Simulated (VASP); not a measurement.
Crystal: ZrTiN2.

```
CELL_PARAMETERS angstrom
1.57391 0.90870 5.11815
-1.57391 0.90870 5.11815
0.00000 -1.81740 5.11815
ATOMIC_POSITIONS crystal
Zr 0.50000 0.50000 0.50000
Ti 0.00000 0.00000 0.00000
N 0.25633 0.25633 0.25633
N 0.74367 0.74367 0.74367
```

The cell comes from a database or a generator and needn't be the stable form of this composition.

```yaml
Program: VASP 6.6.1
Task: relaxation of cell and atoms
Functional: r2SCAN
Potentials_or_basis: VASP PAW PBE potentials, release 64 (Zr_sv, Ti_sv, N)
Cutoff: 600 eV
k_mesh: 7 × 7 × 7
Occupations: gaussian, width 0.05 eV
Spin: no spin polarisation
```

At the start: pressure -4.1 GPa; volume 10.98 Å³/atom.

How do energy, volume and symmetry change on relaxing?

Over 10 steps the energy falls by 2.7 meV/atom and the volume is 10.82 Å³/atom (-1.5 %); space group R-3m (No. 166, to 0.05 Å).

The path:
| step | energy change (eV) | largest force (eV/Å) | pressure (GPa) | volume (Å³) |
| --- | --- | --- | --- | --- |
| 1 | 0.0000 | 0.2015 | -4.12 | 43.92 |
| 2 | 0.0155 | 0.0625 | 7.60 | 42.15 |
| 3 | -0.0098 | 0.1073 | 0.16 | 43.23 |
| 4 | -0.0098 | 0.1051 | 0.22 | 43.22 |
| 5 | -0.0106 | 0.0380 | 0.14 | 43.25 |
| 6 | -0.0107 | 0.0013 | 0.08 | 43.27 |
| 7 | -0.0107 | 0.0080 | 0.11 | 43.27 |
| 8 | -0.0107 | 0.0026 | -0.23 | 43.32 |
| 9 | -0.0108 | 0.0004 | -0.14 | 43.30 |
| 10 | -0.0108 | 0.0024 | 0.00 | 43.27 |

Final structure:
```cif
data_structure
_symmetry_space_group_name_H-M 'P 1'
_symmetry_Int_Tables_number 1
_cell_length_a 5.3951
_cell_length_b 5.3951
_cell_length_c 5.3951
_cell_angle_alpha 33.787
_cell_angle_beta 33.787
_cell_angle_gamma 33.787
_cell_volume 43.27
loop_
_atom_site_label
_atom_site_type_symbol
_atom_site_fract_x
_atom_site_fract_y
_atom_site_fract_z
_atom_site_occupancy
Zr1 Zr 0.50000 0.50000 0.50000 1
Ti1 Ti 0.00000 0.00000 0.00000 1
N1 N 0.25557 0.25557 0.25557 1
N2 N 0.74443 0.74443 0.74443 1
```

Caveat: the PAW data sets were made with another functional, which shifts forces and pressure a little.

Timing: the r2SCAN cell relaxation behind this (4 atoms in its input) took 53 min on one MPI rank of Intel Xeon Platinum 8259CL (Skylake/Cascade Lake). Launch command: `mpirun -np 1 vasp_std > vasp.out`. The host was shared with other jobs, which can slow a run.
